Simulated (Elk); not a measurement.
MgSe:

```
Se Mg
1.0
     0.00000    2.72550    2.72550
     2.72550    0.00000    2.72550
     2.72550    2.72550    0.00000
Se Mg
1 1
Direct
  0.50000 0.50000 0.50000
  0.00000 0.00000 0.00000
```

Base run:

| Item | Value |
| --- | --- |
| Program | Elk 11.2.3 (patched build) |
| Functional | TB-mBJ |
| Potentials or basis | APW+lo |
| rgkmax | 8 |
| k mesh | 8 × 8 × 8 |
| Occupations | fermi-dirac, width 0.05 eV |
| Spin | no spin polarisation |

Its results: band gap on the k mesh 2.89 eV, indirect (least direct gap 3.95 eV).

**Question.** The run is repeated on the same cell with these changes: functional from TB-mBJ to PBEsol. What comes out?

**Answer.** Band gap on the k mesh 1.78 eV, indirect (least direct gap 2.50 eV).

Caveats: this is a model potential without an energy functional, so only levels have meaning (some runs).

Not every run made on this cell is shown here.

Wall times with 2 atoms in the input: PBEsol band structure, 7.7 s; TB-mBJ band structure, 27 s. They ran on 4 threads of AMD EPYC 7R13 (Zen 3). The times give a sense of scale, and aren't a controlled comparison. The hosts were shared, so the times are rough.
